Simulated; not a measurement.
**Stiffness of LiBr from strained cells**

```yaml
crystal:
  lattice:
    - [0.00000, 2.74450, 2.74450]
    - [2.74450, 0.00000, 2.74450]
    - [2.74450, 2.74450, 0.00000]
  atoms:
    - { symbol: Li, position: [0.00000, 0.00000, 0.00000] }
    - { symbol: Br, position: [0.50000, 0.50000, 0.50000] }
```

Atom numbers follow the list: Li1, Br2.

The cell is COD entry 1011363, as deposited and not checked against the literature; nothing was relaxed. It is an old determination, and later ones may differ.

Level of theory: DFT, PBE, all-electron LAPW, scalar-relativistic.

Sampling and basis: a Γ-centred 8×8×8 k mesh, Fermi–Dirac smearing of 0.03 eV, basis error target 0.5 meV/atom, no spin polarisation.

The unstrained cell is at 0.32 GPa. Large strains and very small stresses are left out. Each strain is applied once, with fractional coordinates held (clamped ions), and σ below is the change of stress, positive in tension. One finite strain gives stress–strain coefficients at this pressure with an error of the order of the strain times third-order constants, a few per cent for each per cent of strain.

With z strained by +1 % at fixed volume, the run gives σzz − σxx = 0.39 GPa and εzz − εxx = 0.0150. Which stiffness follows?

C11 − C12 = (σzz − σxx)/(εzz − εxx) = 26 GPa.

Estimate the stiffness probed by this change, and the stress that it gives: z strained by +2 % at fixed volume.

σzz − σxx = 0.76 GPa and εzz − εxx = 0.0299, so C11 − C12 = (σzz − σxx)/(εzz − εxx) = 26 GPa.

Scaling the volume by 0.9700 and 1.0300 gives 1.20 GPa and -0.43 GPa. Combine this with the best C11 − C12 to estimate C11 and C12.

B = −ΔP/Δln V = 27.2 GPa = (C11 + 2 C12)/3; with C11 − C12 = 26.1 GPa, C11 = B + (2/3)(C11 − C12) = 45 GPa and C12 = B − (C11 − C12)/3 = 18 GPa.

Timing: 5 timed runs behind this (inputs of 2 atoms) needed 1.9 to 6.6 s of wall time each (median 3.4 s), on one thread (processor not recorded). The program was a development build.
